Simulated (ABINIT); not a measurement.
# Bi (Im-3m) in ABINIT: notebook, part 2 of 2

ABINIT 10.8.3 (patched build).

### 4 Equation of state, BLYP

Input file run.abi:

```
# Datasets: one volume each
ndtset 7
getwfk -1
scalecart1 3*0.9795861087
scalecart2 3*0.9864848297
scalecart3 3*0.9932883884
scalecart4 3*1.0000000000
scalecart5 3*1.0066227096
scalecart6 3*1.0131594038
scalecart7 3*1.0196128224

# Pseudopotentials
pp_dirpath "./"
pseudos "Bi.GGA_PBE-JTH.xml"

# Structure
acell 3.4319383527 3.4319383527 3.4319383527 Angstrom
rprim
    -0.5773502692     0.5773502692     0.5773502692
     0.5773502692    -0.5773502692     0.5773502692
     0.5773502692     0.5773502692    -0.5773502692
ntypat 1
znucl 83
natom 1
typat 1
xred
     0.0000000000     0.0000000000     0.0000000000

# Plane-wave basis
ecut 22.0
pawecutdg 44.0

# k points
kptopt 1
ngkpt 9 9 9
nshiftk 1
shiftk 0.0 0.0 0.0

# Exchange and correlation
ixc -106131

# Bands and occupations
nband 12
occopt 3
tsmear 0.05 eV

# SCF cycle
nstep 100
tolvrs 1.0e-9

# Output
iomode 3
prtwf 1
prtden 0
prteig 0
prtebands 0
enunit 1
```

Potentials or basis: JTH PAW PBE v2.0.

Launch:

```
$ abinit run.abi > log 2>&1
```

run.abo:

```text
.Version 10.8.3 of ABINIT
 DATASET    1 : space group Im -3 m (#229); Bravais cI (body-center cubic)
================================================================================
 Values of the parameters that define the memory need for DATASET  1.
     intxc =       0    ionmov =       0      iscf =      17    lmnmax =      18
     lnmax =       6     mgfft =      30  mpssoang =       3    mqgrid =    3001
     natom =       1  nloc_mem =       2    nspden =       1   nspinor =       1
    nsppol =       1      nsym =      48    n1xccc =       1    ntypat =       1
    occopt =       3   xclevel =       2
       mpw =         981          nfft =       27000          nkpt =          35
 PAW method is used; the additional fine FFT grid is defined by:
   mgfftf=        40    nfftf =     64000
================================================================================
================================================================================
[... 71 lines left out ...]
 DATASET    7 : space group Im -3 m (#229); Bravais cI (body-center cubic)
================================================================================
 Values of the parameters that define the memory need for DATASET  7.
     intxc =       0    ionmov =       0      iscf =      17    lmnmax =      18
     lnmax =       6     mgfft =      30  mpssoang =       3    mqgrid =    3001
     natom =       1  nloc_mem =       2    nspden =       1   nspinor =       1
    nsppol =       1      nsym =      48    n1xccc =       1    ntypat =       1
    occopt =       3   xclevel =       2
       mpw =        1118          nfft =       27000          nkpt =          35
 PAW method is used; the additional fine FFT grid is defined by:
   mgfftf=        40    nfftf =     64000
================================================================================
================================================================================

--------------------------------------------------------------------------------
------------- Echo of variables that govern the present computation ------------
--------------------------------------------------------------------------------
 -outvars: echo values of preprocessed input variables --------
            acell      6.4854235676E+00  6.4854235676E+00  6.4854235676E+00 Bohr
              amu      2.08980370E+02
             ecut      2.20000000E+01 Hartree
           enunit           1
           getwfk          -1
              ixc     -106131
           jdtset        1    2    3    4    5    6    7
         kptrlatt        9    0    0      0    9    0      0    0    9
          kptrlen1     5.71772775E+01
          kptrlen2     5.75799477E+01
          kptrlen3     5.79770633E+01
          kptrlen4     5.83688121E+01
          kptrlen5     5.87553718E+01
          kptrlen6     5.91369109E+01
          kptrlen7     5.95135893E+01
            natom           1
            nband          12
           ndtset           7
            ngfft          30      30      30
          ngfftdg          40      40      40
             nkpt          35
            nstep         100
             nsym          48
           ntypat           1
           occopt           3
        pawecutdg      4.40000000E+01 Hartree
         pawxcdev           0
           prtden           0
        prtebands           0
           prteig           0
            rprim1    -5.6556430356E-01  5.6556430356E-01  5.6556430356E-01
                       5.6556430356E-01 -5.6556430356E-01  5.6556430356E-01
                       5.6556430356E-01  5.6556430356E-01 -5.6556430356E-01
            rprim2    -5.6954728199E-01  5.6954728199E-01  5.6954728199E-01
                       5.6954728199E-01 -5.6954728199E-01  5.6954728199E-01
                       5.6954728199E-01  5.6954728199E-01 -5.6954728199E-01
            rprim3    -5.7347531844E-01  5.7347531844E-01  5.7347531844E-01
                       5.7347531844E-01 -5.7347531844E-01  5.7347531844E-01
                       5.7347531844E-01  5.7347531844E-01 -5.7347531844E-01
            rprim4    -5.7735026920E-01  5.7735026920E-01  5.7735026920E-01
                       5.7735026920E-01 -5.7735026920E-01  5.7735026920E-01
                       5.7735026920E-01  5.7735026920E-01 -5.7735026920E-01
            rprim5    -5.8117389237E-01  5.8117389237E-01  5.8117389237E-01
                       5.8117389237E-01 -5.8117389237E-01  5.8117389237E-01
                       5.8117389237E-01  5.8117389237E-01 -5.8117389237E-01
            rprim6    -5.8494785453E-01  5.8494785453E-01  5.8494785453E-01
                       5.8494785453E-01 -5.8494785453E-01  5.8494785453E-01
                       5.8494785453E-01  5.8494785453E-01 -5.8494785453E-01
            rprim7    -5.8867373749E-01  5.8867373749E-01  5.8867373749E-01
                       5.8867373749E-01 -5.8867373749E-01  5.8867373749E-01
                       5.8867373749E-01  5.8867373749E-01 -5.8867373749E-01
          spgroup         229
           tolvrs      1.00000000E-09
           tsmear      1.83746611E-03 Hartree
            typat      1
           useylm           1
            znucl       83.00000

================================================================================

 chkinp: Checking input parameters for consistency, jdtset=   1.

 chkinp: Checking input parameters for consistency, jdtset=   2.
[... 42 lines left out ...]
 getcut: wavevector=  0.0000  0.0000  0.0000  ngfft=  40  40  40
         ecut(hartree)=     44.000   => boxcut(ratio)=   2.10989

--- Pseudopotential description ------------------------------------------------
- pspini: atom type   1  psp file is ./Bi.GGA_PBE-JTH.xml
 Pseudopotential format is: paw10
 basis_size (lnmax)=  6 (lmn_size= 18), orbitals=   0   0   1   1   2   2
 Spheres core radius: rc_sph= 2.41230754
 Shapefunction is BESSEL type: shapef(r,l)=aa(1,l)*jl(q(1,l)*r)+aa(2,l)*jl(q(2,l)*r)
 Radius for shape functions =  2.20555141
 Compensation charge density is not taken into account in XC energy/potential

   4.19464370E+02                                ecore*ucvol(ha*bohr**3)
--------------------------------------------------------------------------------

[... 1154 lines left out ...]
-Cartesian components of stress tensor (GPa)         [Pressure=  1.7057E+00 GPa]
- sigma(1 1)= -1.70571749E+00  sigma(3 2)=  0.00000000E+00
- sigma(2 2)= -1.70571749E+00  sigma(3 1)=  0.00000000E+00
- sigma(3 3)= -1.70571749E+00  sigma(2 1)=  0.00000000E+00

== END DATASET(S) ==============================================================
================================================================================

 -outvars: echo values of variables after computation  --------
            acell      6.4854235676E+00  6.4854235676E+00  6.4854235676E+00 Bohr
           etotal1    -7.2032655406E+01
           etotal2    -7.2033907021E+01
           etotal3    -7.2034928563E+01
           etotal4    -7.2035742574E+01
           etotal5    -7.2036370770E+01
           etotal6    -7.2036832661E+01
           etotal7    -7.2037146648E+01
            fcart1    -0.0000000000E+00 -0.0000000000E+00 -0.0000000000E+00
            fcart2    -0.0000000000E+00 -0.0000000000E+00 -0.0000000000E+00
            fcart3    -0.0000000000E+00 -0.0000000000E+00 -0.0000000000E+00
            fcart4    -0.0000000000E+00 -0.0000000000E+00 -0.0000000000E+00
            fcart5    -0.0000000000E+00 -0.0000000000E+00 -0.0000000000E+00
            fcart6    -0.0000000000E+00 -0.0000000000E+00 -0.0000000000E+00
            fcart7    -0.0000000000E+00 -0.0000000000E+00 -0.0000000000E+00
            rprim1    -5.6556430356E-01  5.6556430356E-01  5.6556430356E-01
                       5.6556430356E-01 -5.6556430356E-01  5.6556430356E-01
                       5.6556430356E-01  5.6556430356E-01 -5.6556430356E-01
[... 17 lines left out ...]
                       5.8867373749E-01  5.8867373749E-01 -5.8867373749E-01
           strten1    -3.2672735833E-04 -3.2672735833E-04 -3.2672735833E-04
                       0.0000000000E+00  0.0000000000E+00  0.0000000000E+00
           strten2    -2.6913015929E-04 -2.6913015929E-04 -2.6913015929E-04
                       0.0000000000E+00  0.0000000000E+00  0.0000000000E+00
           strten3    -2.1709343749E-04 -2.1709343749E-04 -2.1709343749E-04
                       0.0000000000E+00  0.0000000000E+00  0.0000000000E+00
           strten4    -1.7037061485E-04 -1.7037061485E-04 -1.7037061485E-04
                       0.0000000000E+00  0.0000000000E+00  0.0000000000E+00
           strten5    -1.2850669084E-04 -1.2850669084E-04 -1.2850669084E-04
                       0.0000000000E+00  0.0000000000E+00  0.0000000000E+00
           strten6    -9.1186956516E-05 -9.1186956516E-05 -9.1186956516E-05
                       0.0000000000E+00  0.0000000000E+00  0.0000000000E+00
           strten7    -5.7976159158E-05 -5.7976159158E-05 -5.7976159158E-05
                       0.0000000000E+00  0.0000000000E+00  0.0000000000E+00
 Calculation completed.
```

Results:

```
Equilibrium volume : 34.25 Å³/atom (rough: see the caveat)
Bulk modulus       : 41 GPa (rough)
```

Energy against volume, from the lowest point:
| volume (Å³/atom) | energy (meV/atom) |
| --- | --- |
| 29.250 | 122.21 |
| 29.872 | 88.15 |
| 30.495 | 60.36 |
| 31.117 | 38.21 |
| 31.739 | 21.11 |
| 32.362 | 8.54 |
| 32.984 | 0.00 |

Caveat: pressures at fixed basis lie under the slope of the energies; the minimum lies near or beyond the end of the volumes run; the PAW data sets were made with another functional, which shifts forces and pressure a little.
